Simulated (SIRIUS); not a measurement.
# BaFeO3 (Pm-3m) in SIRIUS: a series of runs

The runs below take BaFeO3 through single point, with PBEsol+U.

All numbers are computed with SIRIUS 7.12.0; they aren't measurements. Logs are shortened: lines on timing, memory, paths and dates and some standing lists are left out, and cuts for length are marked. The log counts tension as positive stress, the text compression.

### Step 1. The structure

Symmetry: Pm-3m, No. 221, cubic system. Conventional cell: a = 4.020 Å, b = 4.020 Å, c = 4.020 Å, α = 90.00°, β = 90.00°, γ = 90.00°. Ba (site symmetry m-3m) is surrounded by 12 O at 2.84 Å. Fe (site symmetry m-3m) is surrounded by 6 O at 2.01 Å. Around O (site symmetry 4/mmm) lie 2 Fe at 2.01 Å.

### Step 2. Single point, PBEsol+U, collinear spin, ferromagnetic start

File sirius.json:

```json
{
  "control": {
    "processing_unit": "cpu",
    "verbosity": 2,
    "num_bands_to_print": 32,
    "print_forces": true,
    "print_stress": true
  },
  "parameters": {
    "electronic_structure_method": "pseudopotential",
    "xc_functionals": ["XC_GGA_X_PBE_SOL", "XC_GGA_C_PBE_SOL"],
    "gk_cutoff": 9.5,
    "pw_cutoff": 19.0,
    "ngridk": [3, 3, 3],
    "shiftk": [0, 0, 0],
    "smearing": "fermi_dirac",
    "smearing_width": 0.0018374661,
    "num_bands": 32,
    "num_mag_dims": 1,
    "num_dft_iter": 100,
    "energy_tol": 1e-08,
    "density_tol": 1e-06,
    "hubbard_correction": true
  },
  "iterative_solver": {
    "type": "davidson",
    "min_tolerance": 1e-10
  },
  "mixer": {
    "type": "anderson",
    "beta": 0.5,
    "max_history": 8
  },
  "settings": {
    "tol_ne": 1e-10,
    "pseudo_grid_cutoff": 6.5,
    "smooth_initial_mag": true
  },
  "unit_cell": {
    "lattice_vectors": [
      [7.596699020996, 0.0, 0.0],
      [0.0, 7.596699020996, 0.0],
      [0.0, 0.0, 7.596699020996]
    ],
    "atom_coordinate_units": "lattice",
    "atom_types": ["Ba", "Fe", "O"],
    "atom_files": {
      "Ba": "Ba.json",
      "Fe": "Fe.json",
      "O": "O.json"
    },
    "atoms": {
      "Ba": [
        [0.0, 0.0, 0.0, 0.0, 0.0, 0.0]
      ],
      "Fe": [
        [0.5, 0.5, 0.5, 0.0, 0.0, 3.0]
      ],
      "O": [
        [0.5, 0.0, 0.5, 0.0, 0.0, 0.0],
        [0.0, 0.5, 0.5, 0.0, 0.0, 0.0],
        [0.5, 0.5, 0.0, 0.0, 0.0, 0.0]
      ]
    }
  },
  "hubbard": {
    "simplified": true,
    "subspace_method": "full_orthogonalization",
    "local": [
      {
        "atom_type": "Fe",
        "n": 3,
        "l": 2,
        "U": 0.07349864,
        "J": 0.0,
        "total_initial_occupancy": 6
      }
    ]
  }
}
```

Potentials or basis: PseudoDojo 0.4.1 PBE standard (scalar relativistic).

Launch:

```
> upf_to_json Ba.upf
> upf_to_json Fe.upf
> upf_to_json O.upf
> # the labels of the atomic orbitals (3D, 4S, ...) are then added to the .json files where the converter dropped them
> OMP_NUM_THREADS=1 sirius.scf --input=sirius.json --output=out.json --task=0
```

The log of the run:

```text
[info] SIRIUS version : 7.12.0
[info] number of MPI ranks           : 1
[info] MPI grid                      : 1 1
[info] maximum number of OMP threads : 1
[fft] FFT context for density and potential
[fft] =====================================
[fft]   comm size                             : 1
[fft]   plane wave cutoff                     : 19
[fft]   grid size                             : 48 48 48   total : 110592
[fft]   grid limits                           : -23 24   -23 24   -23 24
[fft]   number of G-vectors within the cutoff : 25343
[fft]   local number of G-vectors             : 25343
[fft]   number of G-shells                    : 1322
[fft] FFT context for coarse grid
[fft] =====================================
[fft]   comm size                             : 1
[fft]   plane wave cutoff                     : 19
[fft]   grid size                             : 48 48 48   total : 110592
[fft]   grid limits                           : -23 24   -23 24   -23 24
[fft]   number of G-vectors within the cutoff : 25343
[fft]   local number of G-vectors             : 25343
[fft]   number of G-shells                    : 1322
[unit cell] lattice vectors
[unit cell]   a1 :       7.5966990210      0.0000000000      0.0000000000
[unit cell]   a2 :       0.0000000000      7.5966990210      0.0000000000
[unit cell]   a3 :       0.0000000000      0.0000000000      7.5966990210
[unit cell] reciprocal lattice vectors
[unit cell]   b1 :       0.8270941484      0.0000000000      0.0000000000
[unit cell]   b2 :       0.0000000000      0.8270941484      0.0000000000
[unit cell]   b3 :       0.0000000000      0.0000000000      0.8270941484
[unit cell] unit cell volume :       438.40425476 [a.u.^3]
[unit cell] 1/sqrt(omega)    :         0.04775981
[unit cell] MT volume        :         0.00000000 ( 0.00%)
[unit cell] IT volume        :       438.40425476 (100.00%)
[unit cell] number of atom types : 3
[unit cell] type id : 0 symbol : Ba mt_radius :  19.570000 num_atoms : 1
[unit cell] type id : 1 symbol : Fe mt_radius :  14.250000 num_atoms : 1
[unit cell] type id : 2 symbol :  O mt_radius :   9.350000 num_atoms : 3
[unit cell] total number of atoms : 5
[unit cell] number of symmetry classes : 3
[unit cell] number of PAW atoms : 0
[unit cell] atom id  type id  class id             position                      vector_field
[unit cell] ------------------------------------------------------------------------------------------
[unit cell]      0        0        0      0.00000   0.00000   0.00000      0.00000   0.00000   0.00000
[unit cell]      1        1        1      0.50000   0.50000   0.50000      0.00000   0.00000   3.00000
[unit cell]      2        2        2      0.50000   0.00000   0.50000      0.00000   0.00000   0.00000
[unit cell]      3        2        2      0.00000   0.50000   0.50000      0.00000   0.00000   0.00000
[unit cell]      4        2        2      0.50000   0.50000   0.00000      0.00000   0.00000   0.00000
[unit cell] atom id         position (Cartesian, a.u.)
[... 604 lines left out ...]
[ground_state] === stress_kin ===
[ground_state] -43001.311721    0.000000    0.000000
[ground_state]     0.000000-43001.311721    0.000000
[ground_state]     0.000000    0.000000-43001.311721
[ground_state] === stress_har ===
[ground_state] -13733.726237    0.000000   -0.000000
[ground_state]     0.000000-13733.726237   -0.000000
[ground_state]    -0.000000   -0.000000-13733.726237
[ground_state] === stress_ewald ===
[ground_state] 28915.409762    0.000000    0.000000
[ground_state]     0.00000028915.409762   -0.000000
[ground_state]     0.000000   -0.00000028915.409762
[ground_state] === stress_vloc ===
[ground_state] 16746.343423    0.000000    0.000000
[ground_state]     0.00000016746.343423   -0.000000
[ground_state]     0.000000   -0.00000016746.343423
[ground_state] === stress_xc ===
[ground_state]   316.103548    0.000000    0.000000
[ground_state]     0.000000  316.103548    0.000000
[ground_state]     0.000000    0.000000  316.103548
[ground_state] === stress_core ===
[ground_state]  6664.037866    0.000000   -0.000000
[ground_state]     0.000000 6664.037866   -0.000000
[ground_state]    -0.000000   -0.000000 6664.037866
[ground_state] === stress_nonloc ===
[ground_state]  4196.441093    0.000000    0.000000
[ground_state]     0.000000 4196.441093   -0.000000
[ground_state]     0.000000   -0.000000 4196.441093
[ground_state] === stress_us_nl ===
[ground_state]  4196.441093    0.000000    0.000000
[ground_state]     0.000000 4196.441093   -0.000000
[ground_state]     0.000000   -0.000000 4196.441093
[ground_state] === stress_hubbard ===
[ground_state]    -2.941288   -0.000000   -0.000000
[ground_state]    -0.000000   -2.941288   -0.000000
[ground_state]    -0.000000   -0.000000   -2.941288
[ground_state] === stress_total ===
[ground_state]   100.356445    0.000000    0.000000
[ground_state]     0.000000  100.356445   -0.000000
[ground_state]     0.000000   -0.000000  100.356445
[ground_state] ==== total Forces in Ha/bohr =====
[ground_state] atom:    0, force:       0.0000000      0.0000000      0.0000000
[ground_state] atom:    1, force:       0.0000000      0.0000000      0.0000000
[ground_state] atom:    2, force:       0.0000000      0.0000000      0.0000000
[ground_state] atom:    3, force:       0.0000000      0.0000000      0.0000000
[ground_state] atom:    4, force:       0.0000000      0.0000000      0.0000000
[ground_state] ==== ultrasoft contribution from Qij =====
[ground_state] atom:    0, force:       0.0000000      0.0000000      0.0000000
[ground_state] atom:    1, force:       0.0000000      0.0000000      0.0000000
[ground_state] atom:    2, force:       0.0000000      0.0000000      0.0000000
[ground_state] atom:    3, force:       0.0000000      0.0000000      0.0000000
[ground_state] atom:    4, force:       0.0000000      0.0000000      0.0000000
[ground_state] ==== non-local contribution from Beta-projector =====
[ground_state] atom:    0, force:       0.0000000      0.0000000      0.0000000
[ground_state] atom:    1, force:       0.0000000      0.0000000      0.0000000
[ground_state] atom:    2, force:       0.0000000      0.0000000      0.0000000
[ground_state] atom:    3, force:       0.0000000      0.0000000      0.0000000
[ground_state] atom:    4, force:       0.0000000      0.0000000      0.0000000
[ground_state] ==== contribution from local potential =====
[ground_state] atom:    0, force:       0.0000000      0.0000000      0.0000000
[ground_state] atom:    1, force:       0.0000000      0.0000000      0.0000000
[ground_state] atom:    2, force:       0.0000000      0.0000000      0.0000000
[ground_state] atom:    3, force:       0.0000000      0.0000000      0.0000000
[ground_state] atom:    4, force:       0.0000000      0.0000000      0.0000000
[ground_state] ==== contribution from core density =====
[ground_state] atom:    0, force:       0.0000000      0.0000000      0.0000000
[ground_state] atom:    1, force:       0.0000000      0.0000000      0.0000000
[ground_state] atom:    2, force:       0.0000000      0.0000000      0.0000000
[ground_state] atom:    3, force:       0.0000000      0.0000000      0.0000000
[ground_state] atom:    4, force:       0.0000000      0.0000000      0.0000000
[ground_state] ==== Ewald forces from ions =====
[ground_state] atom:    0, force:       0.0000000      0.0000000      0.0000000
[ground_state] atom:    1, force:       0.0000000      0.0000000      0.0000000
[ground_state] atom:    2, force:       0.0000000      0.0000000      0.0000000
[ground_state] atom:    3, force:       0.0000000      0.0000000      0.0000000
[ground_state] atom:    4, force:       0.0000000      0.0000000      0.0000000
[ground_state] ==== contribution from Hubbard correction =====
[ground_state] atom:    0, force:       0.0000000      0.0000000      0.0000000
[ground_state] atom:    1, force:       0.0000000      0.0000000      0.0000000
[ground_state] atom:    2, force:       0.0000000      0.0000000      0.0000000
[ground_state] atom:    3, force:       0.0000000      0.0000000      0.0000000
[ground_state] atom:    4, force:       0.0000000      0.0000000      0.0000000
[~DFT_ground_state] local op. applied: 9846
[~DFT_ground_state] evp. work count: 1239.97
[~DFT_ground_state] number of iterative solver steps: 310
```

Run time: 99 s. Hardware: 1 thread of Intel Xeon at 2.50GHz (Skylake/Cascade Lake), shared host; peak memory 0.32 GiB.

Results:

```yaml
Free_energy: -5515.8788 eV
Pressure: -10.0 GPa
Band_gap_on_the_k_mesh: none (metal or under the smearing width)
Net_moment: 3.93 μB per cell
Absolute_moment: 4.19 μB per cell
```

Levels at points of the mesh, in eV from the Fermi level:
Spin up:
```
           k point  band 20  band 21  band 22  band 23  band 24  band 25  band 26  band 27  band 28  band 29
(0.00, 0.00, 0.00)    -1.49    -1.49    -1.49    -0.62    -0.62    -0.62     4.81     4.81     5.91     7.78
```
Spin down:
| k point | band 18 | band 19 | band 20 | band 21 | band 22 | band 23 |
| --- | --- | --- | --- | --- | --- | --- |
| (0.00, 0.00, 0.00) | -0.46 | -0.46 | -0.46 | 0.08 | 0.08 | 0.08 |

Eigenvalues of the final occupation matrices:
```
  site  spin  trace               eigenvalues
site 1     1   4.72  0.86 0.86 1.00 1.00 1.00
site 1     2   1.23  0.23 0.23 0.23 0.27 0.27
```

Caveat: the k mesh is coarse (spacing up to 0.52 Å⁻¹), so the values aren't converged; this release of the barium file is off; the potentials were made for another functional, which shifts forces and pressure; a cell with one magnetic atom can't hold antiferromagnetic order, which such compounds often take. The state reached can hang on the start; a lower one may exist.

(Continued in part 2 of 2.)
